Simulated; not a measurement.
Wanted: the native input for a run.

```
Task                : relaxation of cell and atoms
Functional          : revPBE
Potentials or basis : built-in PAW
Cutoff              : 420 eV (not typed: the program's choice for these potentials)
k mesh              : 6 × 6 × 4
Occupations         : fermi-dirac, width 0.05 eV
Spin                : collinear spin, ferromagnetic start
Starting moments    : [3.0, 0.0, 0.0, 0.0, 0.0] μB
```

Li2FeS2:

```
Fe S Li
1.0
     3.80559    0.00000    0.00000
    -1.90279    3.29573    0.00000
     0.00000    0.00000    6.08492
Fe S Li
1 2 2
Cartesian
  0.0000 0.0000 0.0000
  1.9028 1.0986 1.3635
  0.0000 2.1972 4.7215
  1.9028 1.0986 3.8994
  0.0000 2.1972 2.1855
```

The cell comes from a database or a generator and needn't be the stable form of this composition.

These files were run (other wordings do the same):

input.yaml

```yaml
crystal:
  lattice:
    - [3.8055859341, 0.0, 0.0]
    - [-1.902792967, 3.2957340952, 0.0]
    - [0.0, 0.0, 6.084922]
  atoms:
    - { symbol: Fe, position: [0.0, 0.0, 0.0], spin: 3.0 }
    - { symbol: S, position: [0.6666666667, 0.3333333333, 0.224073] }
    - { symbol: S, position: [0.3333333333, 0.6666666667, 0.775927] }
    - { symbol: Li, position: [0.6666666667, 0.3333333333, 0.640838] }
    - { symbol: Li, position: [0.3333333333, 0.6666666667, 0.359162] }
hamiltonian:
  xc: revpbe
  pseudopotentials: { kind: paw }
magnetization:
  spin_polarized: true
kpoints:
  mp_grid: { grid: [6, 6, 4] }
scf:
  occupations: { method: fermi_dirac, width: 0.05 }
output:
  forces: true
  stress: true
  eigenvalues: true
  write_density: true
  write_potential: true
  elf: true
  volumetric_format: npy
relax:
  f_tol: 0.01
  max_steps: 40
  cell: { stress_tol: 0.05 }
```

Potentials or basis: built-in PAW.

The run is started by

```console
$ dft run input.yaml --threads 2 --pin off --max-ram 5632MiB --backend cpu --events-out ev --progress --plain --runs-dir out
```

It gave:

```yaml
Relaxed_volume: 15.76 Å³/atom
Relaxed_cell: a = 3.838 Å, b = 3.838 Å, c = 6.175 Å, α = 90.00°, β = 90.00°, γ = 120.00°
Space_group_after_relaxing_to_0.05_Å: P-3m1 (No. 164)
Energy_gained_by_relaxing: 2.9 meV/atom
Ionic_steps: 5
Pressure_after_relaxing: 0.0 GPa
Band_gap_on_the_k_mesh: none (metal or under the smearing width)
Net_moment: 4.00 μB per cell
Absolute_moment: 4.03 μB per cell
Site_moments: Fe +3.46; S +0.14; Li +0.02 μB
```

Caveat: the plane-wave basis is chosen anew once the cell has moved, so the energies of steps on either side of that aren't comparable; a cell with one magnetic atom can't hold antiferromagnetic order, which such compounds often take; the PAW data sets come from PBE, with cores solved anew for the run's functional, which leaves a small shift of forces and pressure.

Wall time 20 s on 2 threads of Arm Neoverse V2, with other jobs on the host, peak memory 0.42 GiB.
